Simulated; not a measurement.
**Which way does CaO + HgSe ⇌ CaSe + HgO run?**

Plane-wave DFT with scalar-relativistic PAW potentials, cutoff 500 eV, Γ-centred meshes chosen by cell and gap, Gaussian smearing with energies taken to zero width. Every cell was relaxed (cell and atoms) in a run of its own, within the symmetry of its start. Functional: r2SCAN.

Total energies hold large constants for each element; a whole number of eV per atom of each element is taken off below, which cancels in a balanced reaction.

| compound | lowest structure computed | structures tried | V (Å³/atom) | gap on mesh (eV) | E (eV per formula unit, common shift removed) |
| --- | --- | --- | --- | --- | --- |
| CaO | Fm-3m | 3 | 13.78 | 4.20 | -6.0943 |
| HgSe | F-43m | 2 | 29.54 | 0.00 | -0.4595 |
| CaSe | Fm-3m | 2 | 26.13 | 2.52 | -4.4491 |
| HgO | P3_121 | 3 | 16.78 | 1.74 | -0.6041 |

Problem. Work out the reaction energy at 0 K.

Solution. ΔE = E(CaSe) + E(HgO) − E(CaO) − E(HgSe) = 1.501 eV, or 145 kJ per mole of reaction (375 meV/atom). The left side is lower: Ca takes O and Hg takes Se. Pauling's electronegativities (Ca 1.0, Hg 2.0; O 3.44, Se 2.55) would pair Ca with O, the most ionic bond; the result follows that. All four are computed as solids; where they are solids at ordinary conditions entropy changes little. A lower structure that wasn't tried would shift the value, and mixed crystals may lie lower than either side. This functional puts HgO lowest in P3_121, which isn't its usual phase at room temperature.

Spin-orbit coupling is left out, which matters for the bands of heavy elements.

Cost: 4 timed runs behind this (r2SCAN cell relaxation; inputs of 2 to 6 atoms) needed 7.7 to 43 s of wall time each, on 1 to 2 threads of various AMD EPYC and Intel Xeon processors (where recorded). Launch command of the longest: `dft run input.yaml --threads 2 --pin off --max-ram 5120MiB --backend cpu --events-out ev --progress --plain --runs-dir out`. Some hosts were shared, so the times are rough. The program was a development build.
